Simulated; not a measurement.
All numbers below come from DFT PBE, scalar-relativistic, plane waves, PAW. Settings: cutoff 420 eV, Γ-centred meshes spaced at most about 0.3 Å⁻¹, and about 0.25 Å⁻¹ or finer for metals (2π included), Gaussian smearing. No spin polarisation.

All energies are static (0 K, no zero-point motion).

Compare these two cells of Ca3Pd, each relaxed at this level.

A. Space group Pnma (No. 62), orthorhombic, a = 7.774 Å, b = 9.754 Å, c = 6.654 Å. Around Ca on a site of symmetry 1 lie 2 Pd at 3.01–3.09 Å, 1 Pd at 3.40 Å and 9 Ca at 3.60–4.03 Å; around Ca on a site of symmetry m lie 2 Pd at 2.91–2.98 Å and 10 Ca at 3.73–4.03 Å; Pd has 6 Ca at 2.91–3.09 Å and 2 Ca at 3.40 Å.

B. Space group Fm-3m (No. 225), cubic, a = 7.746 Å. Ca on a site of symmetry m-3m is surrounded by 8 Ca at 3.35 Å and 6 Pd at 3.87 Å; Ca on a site of symmetry -43m has 4 Ca at 3.35 Å, 4 Pd at 3.35 Å and 6 Ca at 3.87 Å; Pd is surrounded by 8 Ca at 3.35 Å and 6 Ca at 3.87 Å.

Task: Which would you expect to be lower, and how large is the difference?

Result: A is lower, by 0.32 eV/atom. A has space group Pnma (No. 62), 31.5 Å³/atom and no gap on its mesh; B has the BiF3 (D0_3) type, space group Fm-3m (No. 225), 29.0 Å³/atom and no gap. Counting all near atoms (those within 1.25 times the shortest distance at each site; a plus sign parts nearer from farther groups; a slash parts the counts of unlike sites), A has Ca 2/2+4, Pd 6+2 and B has Ca 8+6, Pd 8+6. The lower one is the more open, so pressure narrows the difference. Origin: A, reached from a Materials Project cell; B, invented.

Cells relaxed within their symmetry can be saddle points.
